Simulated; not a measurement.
Input and command of a calculation (plane waves; scalar-relativistic PAW potentials unless the input names others):

```yaml
crystal:
  lattice:
    - [0.0, 1.52143206, 1.52143206]
    - [1.52143206, 0.0, 1.52143206]
    - [1.52143206, 1.52143206, 0.0]
  atoms:
    - { symbol: Ga, position: [0.0, 0.0, 0.0] }
    - { symbol: As, position: [0.75, 0.75, 0.75] }
basis:
  ecutwfc: 420
kpoints:
  mp_grid: { grid: [12, 12, 12] }
hamiltonian:
  xc: lda
scf:
  occupations: { method: gaussian, width: 0.1 }
  max_iter: 60
output:
  forces: true
  eigenvalues: true
  stress: true
relax:
  adjacent_minimum: "off"
  f_tol: 0.005
  max_steps: 80
  cell: { stress_tol: 0.05 }
```

```bash
dft run input.yaml --threads 8 --pin off --max-ram 20480MiB --backend cpu --events-out ev --progress --plain --runs-dir out
```

Abridged log:
```
Basis set: ecut = 420 eV, 137 PW (Γ)
Bands: 18, of which v1, the nominal top of the filled ones, is band 14 counted from 1 (13 counted from 0)
Symmetry: 24 space group operations
k-points: 72 of 1728 (time reversal used)
SCF iter   1: F=—  HF=-8348.105086 eV  |F-HF|=—  |Δ(HF+E_count)|=         —  Δρ=1.14e0  dr2=4.28e1  ethr=1.77e-3  ⟨swp⟩=17.8  Hψ=13932  notcnv=0  defer=1
SCF iter   2: F=—  HF=-8331.401621 eV  |F-HF|=—  |Δ(HF+E_count)|=    1.67e1  Δρ=2.86e-1  dr2=1.80e0  ethr=1.77e-3  ⟨swp⟩=11.2  Hψ=6962  notcnv=0  defer=41
SCF iter   3: F=—  HF=-8330.611675 eV  |F-HF|=—  |Δ(HF+E_count)|=   7.90e-1  Δρ=1.44e-1  dr2=5.35e-1  ethr=1.77e-3  ⟨swp⟩=7.3  Hψ=4369  notcnv=0  defer=20
SCF iter   4: F=—  HF=-8330.525040 eV  |F-HF|=—  |Δ(HF+E_count)|=   8.66e-2  Δρ=1.10e-2  dr2=2.75e-3  ethr=1.77e-3  ⟨swp⟩=7.9  Hψ=3511  notcnv=0  defer=38
SCF iter   5: F=—  HF=-8330.532585 eV  |F-HF|=—  |Δ(HF+E_count)|=   7.55e-3  Δρ=4.23e-3  dr2=3.57e-4  ethr=9.84e-6  ⟨swp⟩=5.6  Hψ=4367  notcnv=0  defer=12
SCF iter   6: F=—  HF=-8330.533381 eV  |F-HF|=—  |Δ(HF+E_count)|=   7.96e-4  Δρ=7.32e-4  dr2=1.34e-5  ethr=1.28e-6  ⟨swp⟩=3.5  Hψ=2904  notcnv=0  defer=12
SCF iter   7: F=—  HF=-8330.533395 eV  |F-HF|=—  |Δ(HF+E_count)|=   1.38e-5  Δρ=3.17e-4  dr2=3.10e-6  ethr=4.80e-8  ⟨swp⟩=5.1  Hψ=3676  notcnv=0  defer=11
SCF iter   8: F=-8330.533393 eV  HF=-8330.533393 eV  |F-HF|=1.32e-7  |Δ(HF+E_count)|=   1.62e-6  Δρ=5.48e-5  dr2=9.83e-8  ethr=3.57e-10  ⟨swp⟩=32.6  Hψ=18567  notcnv=0
SCF 1 converged in 8 iterations: F = -8330.533393 eV  dr2 = 9.83e-8
  Residual-converged pass: ⟨swp⟩=1.1  Hψ=1611  notcnv=0  max |occ|·‖R‖ = 4.7e-6 eV (tolerance 6.7e-6 eV) dr2=9.83e-8  dr2_onsite=8.90e-8  max |Δocc| = 1.9e-8
relax step   1: F+E_penalty+E_count = -8330.53339325 eV  Δ(F+E_penalty+E_count) = +0.000e0 eV  max|allowed force component| = 1.332e-15 eV/Å  Δτ_max = 0.0000 Å  P = +6330.364 GPa  Ω = 7.043 Å³  (8 SCF iters, dr2 threshold 1.00e-7 eV, accepted)
Crystal: 2 atoms, lattice volume = 8.125 Å³
Basis set: ecut = 420 eV, 169 PW (Γ)
Initial density: handed on by an earlier stage of this run
Initial wavefunctions: those handed on with the density
   ...
SCF iter   1: F=—  HF=-8481.297555 eV  |F-HF|=—  |Δ(HF+E_count)|=         —  Δρ=3.86e-5  dr2=8.59e-7  ethr=3.18e-9  ⟨swp⟩=2.0  Hψ=7064  notcnv=0
SCF iter   2: F=—  HF=-8481.297555 eV  |F-HF|=—  |Δ(HF+E_count)|=   2.39e-7  Δρ=1.67e-5  dr2=1.21e-7  ethr=3.07e-9  ⟨swp⟩=2.0  Hψ=1496  notcnv=0
SCF iter   3: F=-8481.297555 eV  HF=-8481.297555 eV  |F-HF|=8.84e-9  |Δ(HF+E_count)|=   2.42e-8  Δρ=3.50e-6  dr2=7.48e-9  ethr=4.13e-11  ⟨swp⟩=3.2  Hψ=5831  notcnv=0
SCF 27 converged in 3 iterations: F = -8481.297555 eV  dr2 = 7.48e-9
relax step  27: F+E_penalty+E_count = -8481.29755508 eV  Δ(F+E_penalty+E_count) = -1.064e-6 eV  max|allowed force component| = 9.414e-18 eV/Å  Δτ_max = 0.0000 Å  P = +0.003 GPa  Ω = 43.979 Å³  energy of the carried Pulay correction = -7.479e-6 eV  (3 SCF iters, dr2 threshold 1.16e-8 eV, accepted)
SCF iter   1: F=—  HF=-8481.297566 eV  |F-HF|=—  |Δ(HF+E_count)|=         —  Δρ=3.58e-6  dr2=6.30e-9  ethr=3.04e-7  ⟨swp⟩=2.1  Hψ=8835  notcnv=0
SCF iter   2: F=—  HF=-8481.297564 eV  |F-HF|=—  |Δ(HF+E_count)|=   1.41e-6  Δρ=1.83e-6  dr2=8.78e-10  ethr=2.25e-11  ⟨swp⟩=3.0  Hψ=2688  notcnv=0
SCF iter   3: F=—  HF=-8481.297564 eV  |F-HF|=—  |Δ(HF+E_count)|=  1.24e-10  Δρ=6.30e-7  dr2=1.04e-10  ethr=3.14e-12  ⟨swp⟩=2.7  Hψ=2359  notcnv=0
SCF iter   4: F=—  HF=-8481.297564 eV  |F-HF|=—  |Δ(HF+E_count)|=  1.46e-11  Δρ=2.93e-7  dr2=3.56e-11  ethr=1.00e-12  ⟨swp⟩=5.7  Hψ=5726  notcnv=0
SCF iter   5: F=-8481.297564 eV  HF=-8481.297564 eV  |F-HF|=1.82e-12  |Δ(HF+E_count)|=  2.36e-11  Δρ=3.54e-8  dr2=5.59e-13  ethr=1.00e-12  ⟨swp⟩=5.0  Hψ=5541  notcnv=0
SCF 28 converged in 5 iterations: F = -8481.297564 eV  dr2 = 5.59e-13
SCF converged after 5 iterations
Free energy (F): -8481.297564 eV
Harris-Foulkes:  -8481.297564 eV  (|F-HF|=1.82e-12)
Internal energy: -8481.297564 eV  (E = F + TS)
E sigma→0 (E₀):  -8481.297564 eV
Entropy (-TS):    0.000000 eV ( 0.000 meV/atom)
Fermi energy:    8.493468 eV
--- Forces (eV/Å), atoms counted from 1 ---
  atom   1  Ga     0.00000000     0.00000000     0.00000000
  atom   2  As     0.00000000     0.00000000     0.00000000
--- Stress (GPa, compression-positive) ---
        0.002142       0.000000       0.000000
        0.000000       0.002142       0.000000
        0.000000       0.000000       0.002142
  P = ⅓ Tr σ = 0.0021 GPa (0.021 kbar)
--- Relaxed structure (24 steps of the walk, 24 accepted, 4 SCFs on fresh bases) ---
  F+E_penalty+E_count = -8481.29756422 eV   max|allowed force component| = 2.255e-17 eV/Å   (the final SCF, on the basis selected at the relaxed cell)
  cell:  # Å, volume = 43.9789 Å³
    - [0.0, 2.80159226, 2.80159226]
    - [2.80159226, 0.0, 2.80159226]
    - [2.80159226, 2.80159226, 0.0]
  atoms:
    - { symbol: Ga, position: [0.0, 0.0, 0.0] }
    - { symbol: As, position: [0.75000000, 0.74999999, 0.75] }
```

One setting here is unusual or wrong in general: a lattice far too small (lattice vectors times 0.529). For this cell it did little harm to the result, because the relaxation undid it: the run converged in 169 SCF iterations over all its steps (reference: 25) with an energy at zero smearing within 0.01 meV/atom of the reference's, a relaxed volume of 21.99 Å³/atom, pressure 0.00 GPa, largest force 0.000 eV/Å, gap on the mesh 0.49 eV. A reference run of the cell with lattice vectors 0.0000 2.8751 2.8751; 2.8751 0.0000 2.8751; 2.8751 2.8751 0.0000 Å and the atoms in their places converged, and the end of its own relaxation has a relaxed volume of 21.99 Å³/atom, pressure -0.01 GPa, largest force 0.000 eV/Å, gap on the mesh 0.49 eV.

It took 19 s on 8 threads of Intel(R) Xeon(R) Platinum 8488C (Sapphire Rapids), with other jobs on the host, peak memory 0.51 GiB.